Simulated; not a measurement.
# NaTiO2 (R-3m): a series of runs

One crystal, NaTiO2, is run at these levels: PBEsol, r2SCAN; tasks: density of states, single point, equation of state, elastic constants.

All numbers are computed with an electronic-structure code; they aren't measurements. Logs are shortened: lines on timing, memory, paths and dates and some standing lists are left out, and cuts for length are marked.

## 1. The crystal as given

It takes space group R-3m (No. 166, trigonal). Conventional cell: a = 3.013 Å, b = 3.013 Å, c = 16.197 Å, α = 90.00°, β = 90.00°, γ = 120.00°. Ti (site symmetry -3m) has 6 O at 2.07 Å as nearest neighbours. Around Na (site symmetry -3m) lie 6 O at 2.35 Å. O (site symmetry 3m) has 3 Ti at 2.07 Å and 3 Na at 2.35 Å as nearest neighbours.

The cell comes from a database or a generator and needn't be the stable form of this composition.

## 2. Density of states, PBEsol

input.yaml reads:

```yaml
crystal:
  lattice:
    - [1.50659145, 0.8698309792, 5.3990454898]
    - [-1.50659145, 0.8698309792, 5.3990454898]
    - [0.0, -1.7396619584, 5.3990454898]
  atoms:
    - { symbol: Ti, position: [0.5, 0.5, 0.5] }
    - { symbol: Na, position: [0.0, 0.0, 0.0] }
    - { symbol: O, position: [0.23619639, 0.23619639, 0.23619639] }
    - { symbol: O, position: [0.76380361, 0.76380361, 0.76380361] }
hamiltonian:
  xc: pbesol
  pseudopotentials: { kind: paw }
kpoints:
  mp_grid: { grid: [10, 10, 10] }
scf:
  occupations: { method: fermi_dirac, width: 0.05 }
  n_extra_bands: 10
output:
  forces: true
  stress: true
  eigenvalues: true
  dos: { projected: false, de: 0.05, nscf_kmesh: { grid: [15, 15, 15] } }
```

Potentials or basis: built-in PAW.

The run is started by

```sh
$ dft run input.yaml --threads 2 --pin off --max-ram 5632MiB --backend cpu --events-out ev --progress --plain --runs-dir out
```

What it wrote:

```text
Warning: RAYON_NUM_THREADS=2 ignored (pool sized by the plan → 2); use --threads N
basis.fft_grid_basis auto: the FFT boxes are laid along the combinations [[1, 0, -1], [0, 1, -1], [0, 0, 1]] of the cell's own vectors, 3.013, 3.013 and 5.672 Å long. The dense box has 24×24×40 points. Along the cell's own vectors, as sized, it would have 40×40×40, 2.78 times as many. Of the 12 symmetry operations that the crystal satisfies within crystal.symmetry.tolerance (time reversal apart; of a slab, those that keep its plane) the dense box along the cell's own vectors carries 12, and the one as laid loses 8 of those. basis.fft_grid_basis: typed keeps the cell's own vectors: state it where this run's energies or levels are differenced outside the engine with another run's, or held beside a run that keeps those vectors.
scf.n_extra_bands = 10 over 17 filled bands (N_el = 33.0): the run solves 27 bands
Engine: dft, aarch64-unknown-linux-gnu
Pseudopotentials: kind: paw
Pseudopotential: Ti, paw, valence charge 12, recommended cutoff 420 eV (normal), Ti.paw
Pseudopotential: Na, paw, valence charge 9, recommended cutoff 420 eV (normal), Na.paw
Pseudopotential: O, paw, valence charge 6, recommended cutoff 420 eV (normal), O.paw
Functional definition: PBEsol
  exchange = pbesol_x
  correlation = pbesol_c
Crystal: 4 atoms, lattice volume = 42.452 Å³
Basis set: ecut = 420 eV, 799 PW (Γ), FFT grids on a1−a3, a2−a3, a3, exchange–correlation on 48×48×80 points (8 copies of the dense FFT grid, shifted against one another)
Bands: 27, of which v1, the nominal top of the filled ones, is band 17 counted from 1 (16 counted from 0)
Symmetry: 12 space group operations
Space group: R-3m (ITA 166), of the structure as read, at distance tolerance 3.5e-5 Å
k-points: 116 of 1000
Non-local potential: Ti, projectors of the file, l = 0: 3, l = 1: 2, l = 2: 3, l = 3: 1
Non-local potential: Na, projectors of the file, l = 0: 3, l = 1: 2, l = 2: 1
Non-local potential: O, projectors of the file, l = 0: 2, l = 1: 2, l = 2: 1
PAW form: soft (Blöchl's): semilocal exchange-correlation on the pseudo side does not see the compensation charge
PAW frozen core: Ti, regenerated for the run's functional, and the local potential with it (the file was generated under x = pbe(κ = 0.804, μ = 0.2195149727645171), c = pbe(β = 0.06672455060314922))
PAW frozen core: Na, regenerated for the run's functional, and the local potential with it (the file was generated under x = pbe(κ = 0.804, μ = 0.2195149727645171), c = pbe(β = 0.06672455060314922))
PAW frozen core: O, regenerated for the run's functional, and the local potential with it (the file was generated under x = pbe(κ = 0.804, μ = 0.2195149727645171), c = pbe(β = 0.06672455060314922))
PAW one-centre angular grid: Ti, 590 points (default); XC on 64 Gauss nodes
PAW one-centre angular grid: Na, 110 points (default); XC on 64 Gauss nodes
PAW one-centre angular grid: O, 110 points (default); XC on 64 Gauss nodes
Initial density: superposition of atomic densities (neutral atoms: chi_scale 0, normalization atom), corrected by the library's trained network
Initial wavefunctions: pseudopotential atomic-orbital guess
Functional: x = pbesol(κ = 0.804, μ = 0.12345679012345678), c = pbesol(β = 0.046)
SCF iter   1: F=—  HF=-5076.457385 eV  |F-HF|=—  |Δ(HF+E_count)|=         —  Δρ=1.69e-2  dr2=9.81e-2  ethr=1.77e-3  ⟨swp⟩=5.6  Hψ=14379  notcnv=0  defer=128
preconditioner: auto → LDOS  [metal: Δε(μ)=0.009 eV  Ē_g=19.105 eV  σ=0.050 eV  W_gap=0.04  n_scr=16 (ndim 8)  ℏωp=27.3 eV  f_vac=0.034  D(μ)=2.32/eV (n_scr^D=28)  β→1.0]
SCF iter   2: F=—  HF=-5076.444280 eV  |F-HF|=—  |Δ(HF+E_count)|=   1.31e-2  Δρ=1.31e-2  dr2=4.46e-2  ethr=2.97e-4  ⟨swp⟩=2.0  Hψ=5887  notcnv=0  defer=377
SCF iter   3: F=—  HF=-5076.431328 eV  |F-HF|=—  |Δ(HF+E_count)|=   1.30e-2  Δρ=8.07e-4  dr2=2.82e-4  ethr=1.35e-4  ⟨swp⟩=2.0  Hψ=4509  notcnv=0  defer=377
SCF iter   4: F=—  HF=-5076.431309 eV  |F-HF|=—  |Δ(HF+E_count)|=   1.93e-5  Δρ=1.65e-4  dr2=7.24e-6  ethr=8.55e-7  ⟨swp⟩=2.0  Hψ=3400  notcnv=0  defer=377
SCF iter   5: F=—  HF=-5076.431299 eV  |F-HF|=—  |Δ(HF+E_count)|=   9.94e-6  Δρ=2.76e-5  dr2=1.46e-7  ethr=2.19e-8  ⟨swp⟩=2.1  Hψ=4284  notcnv=0  defer=377
SCF iter   6: F=-5076.431299 eV  HF=-5076.431299 eV  |F-HF|=5.83e-9  |Δ(HF+E_count)|=   2.76e-7  Δρ=7.03e-6  dr2=1.25e-8  ethr=3.03e-10  ⟨swp⟩=8.1  Hψ=11976  notcnv=0
SCF 1 converged in 6 iterations: F = -5076.431299 eV  dr2 = 1.25e-8
NSCF: frozen V_eff on 344 k-points
SCF converged after 6 iterations
Free energy (F): -5076.431299 eV
Harris-Foulkes:  -5076.431299 eV  (|F-HF|=5.83e-9)
Internal energy: -5076.411803 eV  (E = F + TS)
E sigma→0 (E₀):  -5076.421551 eV
Entropy (-TS):   -0.019496 eV (-4.874 meV/atom)
Fermi energy:    11.688041 eV
--- Per-component energies (eV) ---
  E_band       = -334.699757
  E_kinetic    = 744.909979
  E_local      = -2506.730574  (includes V_loc(G=0)·N_el)
  E_nonlocal   = 220.182613
  E_hartree    = 923.343229
  E_xc         = -283.067245
  E_vxc        = -361.246199  (∫ρ·V_xc dr)
  E_paw        = -1579.308578  (= ΣΔE_a)
  E_vpaw       = -278.510544  (= ΣTr[D̂ρ^β])
  E_aug_tail   = 0.005051  (compensation charges beyond the density's cutoff)
  E_ewald      = -2596.010933
  E_core_change = 0.264654  (= ΣΔE_core)
  E_smearing   = -0.019496  (= −TS)
  E_closure    = 0.000000  (closes the sum)
  Σ components = -5076.431299   (vs F -5076.431299, Δ=0.00e0)
--- Forces (eV/Å), atoms counted from 1 ---
  atom   1  Ti     0.00000000     0.00000000     0.00000000
  atom   2  Na     0.00000000     0.00000000     0.00000000
  atom   3  O      0.00000000    -0.00000000    -0.03134558
  atom   4  O     -0.00000000     0.00000000     0.03134558
  max |Σ_I F_I| component: 5.04e-29 eV/Å
--- Stress (GPa, compression-positive) ---
       -6.251035       0.000000       0.000000
        0.000000      -6.251035      -0.000000
        0.000000      -0.000000       0.866026
  P = ⅓ Tr σ = -3.8787 GPa (-38.787 kbar)
--- Band table (eV; the first three rows and the last of 116) ---
  k-point 0: bands = ["-46.4176", "-40.5456", "-22.7932", "-22.6180", "-22.6180", "-12.7151", "-12.5592", "-12.5592", "-8.7841", "-7.4602", "3.9483", "5.7602", "5.7602", "7.4732", "7.9268", "7.9268", "11.8448", "11.8448", "12.4755", "13.6025", "14.6951", "14.6951", "17.5136", "19.5528", "25.5514", "27.3546", "27.3546"]
  k-point 1: bands = ["-46.4115", "-40.5433", "-22.7809", "-22.6686", "-22.6278", "-12.7057", "-12.5875", "-12.5642", "-8.6700", "-7.4973", "4.1160", "5.5642", "5.8145", "7.4218", "7.5933", "7.7763", "11.8256", "12.0165", "12.5130", "13.9655", "14.5707", "14.7008", "18.0428", "19.6676", "24.8934", "26.2541", "27.5436"]
  k-point 2: bands = ["-46.3954", "-40.5374", "-22.8007", "-22.7467", "-22.6535", "-12.6816", "-12.6580", "-12.5771", "-8.3800", "-7.5826", "4.5347", "5.2698", "5.9377", "6.3621", "7.4625", "7.6510", "11.6882", "12.3958", "12.6771", "14.0023", "14.7431", "15.3738", "18.9012", "20.0769", "23.7150", "24.8134", "27.4841"]
  k-point 115: bands = ["-46.4175", "-40.5457", "-22.7922", "-22.6180", "-22.6180", "-12.7430", "-12.5592", "-12.5592", "-8.5386", "-7.7118", "4.7267", "5.7978", "5.7978", "6.2142", "7.8564", "7.8564", "11.8577", "11.8577", "12.5248", "14.7414", "14.7414", "15.4279", "16.1797", "19.0775", "25.4856", "26.5979", "26.5979"]
```

dos.tsv:

```text
# E-E_F[eV]	g_bin_mean(E)[states/eV]	N(E)
# format = dft-dos/2
# fermi_ev = 11.679449
# fermi_mp_grid = 15 15 15
# fermi_mp_shift = 0 0 0
# nscf_kmesh_grid = 15 15 15
# nscf_kmesh_shift = 0 0 0
# tetrahedron_fermi_ev = 11.693539
# g_bin_mean(E): the states in a bin one row spacing wide, centred on E, divided by that spacing. States that the method places at a single energy (under output.dos.method: tetrahedron, those of a tetrahedron whose four corners have one energy) are counted whole in the row whose bin holds that energy (on the edge of two bins, in the lower row). The sum of g_bin_mean over a run of rows, times the row spacing, is the number of states from half a spacing under the first of them to half a spacing over the last (a plain sum, not the trapezoid rule).
-58.597015	0.000000e0	0.000000e0
-58.547015	0.000000e0	0.000000e0
-58.497015	0.000000e0	0.000000e0
-58.447015	0.000000e0	0.000000e0
-58.397015	0.000000e0	0.000000e0
-58.347015	0.000000e0	0.000000e0
[... 1494 lines left out ...]
16.402985	0.000000e0	5.400000e1
16.452985	0.000000e0	5.400000e1
```

Wall time 7.4 s (2 threads of Arm Neoverse V2, shared host); peak memory 0.43 GiB.

What came out:

```
Free energy                          : -5076.4313 eV
Pressure                             : -3.9 GPa
Largest force                        : 0.031 eV/Å
Band gap on the k mesh               : none (metal or under the smearing width)
Density of states at the Fermi level : 2.26 states/eV per cell
```

Forces on the atoms (eV/Å):
```
Ti   0.000  0.000  0.000
Na   0.000  0.000  0.000
O    0.000  0.000 -0.031
O    0.000  0.000  0.031
```

Levels at points of the mesh, in eV from the Fermi level:
```csv
k point,band 14,band 15,band 16,band 17,band 18,band 19,band 20,band 21
"(0.00, 0.00, 0.00)",-4.21,-3.76,-3.76,0.16,0.16,0.79,1.91,3.01
"(0.00, 0.00, -0.50)",-5.70,-4.97,-4.56,-0.49,1.43,1.49,3.11,3.33
"(0.00, -0.50, -0.50)",-5.58,-4.72,-4.57,-0.76,1.43,1.51,3.31,3.35
"(-0.50, -0.50, -0.50)",-5.47,-3.83,-3.83,0.17,0.17,0.84,3.05,3.05
```

States per cell in windows of 0.5 eV (zero at the Fermi level; states under -8 eV left out):
| from (eV) | total |
| --- | --- |
| -8.0 | 0.23 |
| -7.5 | 1.17 |
| -7.0 | 1.93 |
| -6.5 | 0.98 |
| -6.0 | 3.08 |
| -5.5 | 1.19 |
| -5.0 | 2.03 |
| -4.5 | 1.28 |
| -4.0 | 0.10 |
| -3.5 | 0.00 |
| -3.0 | 0.00 |
| -2.5 | 0.00 |
| -2.0 | 0.00 |
| -1.5 | 0.00 |
| -1.0 | 0.16 |
| -0.5 | 0.87 |
| 0.0 | 1.31 |
| 0.5 | 1.26 |
| 1.0 | 2.39 |
| 1.5 | 0.00 |
| 2.0 | 0.56 |
| 2.5 | 1.32 |
| 3.0 | 2.25 |
| 3.5 | 0.11 |
| 4.0 | 0.16 |
| 4.5 | 0.23 |
| 5.0 | 0.39 |
| 5.5 | 0.49 |
| 6.0 | 0.47 |
| 6.5 | 0.40 |
| 7.0 | 0.48 |
| 7.5 | 0.97 |

Caveat: the pressure holds a Pulay correction of +0.6 GPa for the finite cutoff; an odd number of electrons without spin polarisation forces a metal; a magnetic or distorted state may lie lower; semilocal functionals often make such compounds metallic where correlation or magnetic order opens a gap, which also shifts bond lengths; the PAW data sets come from PBE, with cores solved anew for the run's functional, which leaves a small shift of forces and pressure.

## 3. Single point, r2SCAN, 9.98 Å³/atom (volume scaled by 0.94)

input.yaml reads:

```yaml
crystal:
  lattice:
    - [1.4758360559, 0.8520743442, 5.2888299621]
    - [-1.4758360559, 0.8520743442, 5.2888299621]
    - [0.0, -1.7041486883, 5.2888299621]
  atoms:
    - { symbol: Ti, position: [0.5, 0.5, 0.5] }
    - { symbol: Na, position: [0.0, 0.0, 0.0] }
    - { symbol: O, position: [0.23619639, 0.23619639, 0.23619639] }
    - { symbol: O, position: [0.76380361, 0.76380361, 0.76380361] }
hamiltonian:
  xc: r2scan
  pseudopotentials: { kind: paw }
kpoints:
  mp_grid: { grid: [10, 10, 10] }
scf:
  occupations: { method: fermi_dirac, width: 0.05 }
output:
  forces: true
  stress: true
  eigenvalues: true
```

Potentials or basis: built-in PAW.

The run is started by

```sh
$ dft run input.yaml --threads 2 --pin off --max-ram 5632MiB --backend cpu --events-out ev --progress --plain --runs-dir out
```

Wall time 6.2 s (2 threads of Arm Neoverse V2, shared host); peak memory 0.5 GiB.

The run converged. Its results:

```
Free energy            : -5135.6466 eV
Pressure               : 9.3 GPa
Largest force          : 0.707 eV/Å
Band gap on the k mesh : none (metal or under the smearing width)
```

Caveat: an odd number of electrons without spin polarisation forces a metal; a magnetic or distorted state may lie lower; semilocal functionals often make such compounds metallic where correlation or magnetic order opens a gap, which also shifts bond lengths; the PAW data sets come from PBE, with cores solved anew for the run's functional, which leaves a small shift of forces and pressure.

## 4. Single point, r2SCAN, 10.19 Å³/atom (volume scaled by 0.96)

input.yaml, as its differences from that of step 3:

```diff
@@ -2,5 +2,5 @@
   lattice:
-    - [1.4758360559, 0.8520743442, 5.2888299621]
-    - [-1.4758360559, 0.8520743442, 5.2888299621]
-    - [0.0, -1.7041486883, 5.2888299621]
+    - [1.48622961, 0.8580750654, 5.3260764707]
+    - [-1.48622961, 0.8580750654, 5.3260764707]
+    - [0.0, -1.7161501308, 5.3260764707]
   atoms:
@@ -21 +21,5 @@
   eigenvalues: true
+  write_density: true
+  write_potential: true
+  elf: true
+  volumetric_format: npy
```

The run is started by

```sh
$ dft run input.yaml --threads 2 --pin off --max-ram 5632MiB --backend cpu --events-out ev --progress --plain --runs-dir out
```

It took 8.4 s on 2 threads of Arm Neoverse V2, shared host; peak memory 0.51 GiB.

It converged, with:

* Free energy: -5135.6841 eV
* Pressure: 5.0 GPa
* Largest force: 0.474 eV/Å
* Band gap on the k mesh: none (metal or under the smearing width)

Caveat: an odd number of electrons without spin polarisation forces a metal; a magnetic or distorted state may lie lower; semilocal functionals often make such compounds metallic where correlation or magnetic order opens a gap, which also shifts bond lengths; the PAW data sets come from PBE, with cores solved anew for the run's functional, which leaves a small shift of forces and pressure.

## 5. Single point, r2SCAN, 10.40 Å³/atom (volume scaled by 0.98)

input.yaml, as its differences from that of step 4:

```diff
@@ -2,5 +2,5 @@
   lattice:
-    - [1.48622961, 0.8580750654, 5.3260764707]
-    - [-1.48622961, 0.8580750654, 5.3260764707]
-    - [0.0, -1.7161501308, 5.3260764707]
+    - [1.4964797933, 0.8639930115, 5.3628091933]
+    - [-1.4964797933, 0.8639930115, 5.3628091933]
+    - [0.0, -1.727986023, 5.3628091933]
   atoms:
@@ -21,5 +21 @@
   eigenvalues: true
-  write_density: true
-  write_potential: true
-  elf: true
-  volumetric_format: npy
```

The run is started by

```sh
$ dft run input.yaml --threads 2 --pin off --max-ram 5632MiB --backend cpu --events-out ev --progress --plain --runs-dir out
```

Run time: 6.6 s. Hardware: 2 threads of Arm Neoverse V2, shared host; peak memory 0.5 GiB.

It converged, with:

| Quantity | Value |
| --- | --- |
| Free energy | -5135.7000 eV |
| Pressure | 1.1 GPa |
| Largest force | 0.259 eV/Å |
| Band gap on the k mesh | none (metal or under the smearing width) |

Caveat: an odd number of electrons without spin polarisation forces a metal; a magnetic or distorted state may lie lower; semilocal functionals often make such compounds metallic where correlation or magnetic order opens a gap, which also shifts bond lengths; the PAW data sets come from PBE, with cores solved anew for the run's functional, which leaves a small shift of forces and pressure.

## 6. Single point, r2SCAN, 10.61 Å³/atom

input.yaml, as its differences from that of step 5:

```diff
@@ -2,5 +2,5 @@
   lattice:
-    - [1.4964797933, 0.8639930115, 5.3628091933]
-    - [-1.4964797933, 0.8639930115, 5.3628091933]
-    - [0.0, -1.727986023, 5.3628091933]
+    - [1.50659145, 0.8698309792, 5.3990454898]
+    - [-1.50659145, 0.8698309792, 5.3990454898]
+    - [0.0, -1.7396619584, 5.3990454898]
   atoms:
```

Potentials or basis: built-in PAW.

The run is started by

```sh
$ dft run input.yaml --threads 2 --pin off --max-ram 5632MiB --backend cpu --events-out ev --progress --plain --runs-dir out
```

Run time: 6.7 s. Hardware: 2 threads of Arm Neoverse V2, shared host; peak memory 0.5 GiB.

It converged, with:

```yaml
Free_energy: -5135.6966 eV
Pressure: -2.3 GPa
Largest_force: 0.059 eV/Å
Band_gap_on_the_k_mesh: none (metal or under the smearing width)
```

Caveat: an odd number of electrons without spin polarisation forces a metal; a magnetic or distorted state may lie lower; semilocal functionals often make such compounds metallic where correlation or magnetic order opens a gap, which also shifts bond lengths; the PAW data sets come from PBE, with cores solved anew for the run's functional, which leaves a small shift of forces and pressure.

## 7. Single point, r2SCAN, 10.83 Å³/atom (volume scaled by 1.02)

input.yaml, as its differences from that of step 6:

```diff
@@ -2,5 +2,5 @@
   lattice:
-    - [1.50659145, 0.8698309792, 5.3990454898]
-    - [-1.50659145, 0.8698309792, 5.3990454898]
-    - [0.0, -1.7396619584, 5.3990454898]
+    - [1.5165691676, 0.8755916171, 5.4348018]
+    - [-1.5165691676, 0.8755916171, 5.4348018]
+    - [0.0, -1.7511832343, 5.4348018]
   atoms:
@@ -21 +21,5 @@
   eigenvalues: true
+  write_density: true
+  write_potential: true
+  elf: true
+  volumetric_format: npy
```

The run is started by

```sh
$ dft run input.yaml --threads 2 --pin off --max-ram 5632MiB --backend cpu --events-out ev --progress --plain --runs-dir out
```

Run time: 9 s. Hardware: 2 threads of Arm Neoverse V2, shared host; peak memory 0.51 GiB.

It converged, with:

- Free energy: -5135.6758 eV
- Pressure: -5.4 GPa
- Largest force: 0.126 eV/Å
- Band gap on the k mesh: none (metal or under the smearing width)

Caveat: an odd number of electrons without spin polarisation forces a metal; a magnetic or distorted state may lie lower; semilocal functionals often make such compounds metallic where correlation or magnetic order opens a gap, which also shifts bond lengths; the PAW data sets come from PBE, with cores solved anew for the run's functional, which leaves a small shift of forces and pressure.

## 8. Single point, r2SCAN, 11.04 Å³/atom (volume scaled by 1.04)

input.yaml, as its differences from that of step 7:

```diff
@@ -2,5 +2,5 @@
   lattice:
-    - [1.5165691676, 0.8755916171, 5.4348018]
-    - [-1.5165691676, 0.8755916171, 5.4348018]
-    - [0.0, -1.7511832343, 5.4348018]
+    - [1.5264172953, 0.8812774363, 5.4700937096]
+    - [-1.5264172953, 0.8812774363, 5.4700937096]
+    - [0.0, -1.7625548726, 5.4700937096]
   atoms:
@@ -21,5 +21 @@
   eigenvalues: true
-  write_density: true
-  write_potential: true
-  elf: true
-  volumetric_format: npy
```

The run is started by

```sh
$ dft run input.yaml --threads 2 --pin off --max-ram 5632MiB --backend cpu --events-out ev --progress --plain --runs-dir out
```

It took 7 s on 2 threads of Arm Neoverse V2, shared host; peak memory 0.5 GiB.

It converged, with:

- Free energy: -5135.6395 eV
- Pressure: -8.2 GPa
- Largest force: 0.298 eV/Å
- Band gap on the k mesh: none (metal or under the smearing width)

Caveat: an odd number of electrons without spin polarisation forces a metal; a magnetic or distorted state may lie lower; semilocal functionals often make such compounds metallic where correlation or magnetic order opens a gap, which also shifts bond lengths; the PAW data sets come from PBE, with cores solved anew for the run's functional, which leaves a small shift of forces and pressure.

(Continued in part 2 of 2.)
